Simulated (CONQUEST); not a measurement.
Crystal: SnS.

```
CELL_PARAMETERS angstrom
3.98700 0.00000 0.00000
0.00000 4.33400 0.00000
0.00000 0.00000 11.20000
ATOMIC_POSITIONS crystal
Sn 0.75000 0.88020 0.88060
Sn 0.25000 0.38020 0.61940
Sn 0.75000 0.61980 0.38060
Sn 0.25000 0.11980 0.11940
S 0.75000 0.52070 0.14920
S 0.25000 0.02070 0.35080
S 0.75000 0.97930 0.64920
S 0.25000 0.47930 0.85080
```

Base run:

```yaml
Program: CONQUEST 1.3
Functional: PBE
Potentials_or_basis: PseudoDojo NC PBE, DZP, grid cutoff 120 Ha
k_mesh: 7 × 6 × 3
Occupations: fermi-dirac, width 0.05 eV
Spin: no spin polarisation
```

Its results: band gap on the k mesh 0.98 eV, indirect (least direct gap 1.03 eV); pressure 3.3 GPa; largest force 0.326 eV/Å.

The run is repeated on the same cell with these changes: potentials or basis from PseudoDojo NC PBE, DZP, grid cutoff 120 Ha to PseudoDojo NC PBE, SZ, grid cutoff 120 Ha. What comes out?

Band gap on the k mesh 1.10 eV, indirect (least direct gap 1.27 eV); pressure 10.7 GPa; largest force 1.343 eV/Å.

Caveats: spin-orbit coupling is left out, which moves the levels of the heavy elements; an odd mesh through Γ misses points on the zone boundary, where band edges often lie; the basis of atomic orbitals isn't converged, which shifts pressures, moduli and gaps; the atomic basis is small (some runs); forces of over 1 eV/Å show positions far from the minimum, so gaps and moduli don't describe the material at rest (some runs).

Of two timed runs behind this (PBE single point), the shorter took 18 s of wall time and the longer 68 s, on one thread of Intel Xeon 6975P-C (Granite Rapids). Launch command: `Conquest`. The hosts were shared with other jobs.
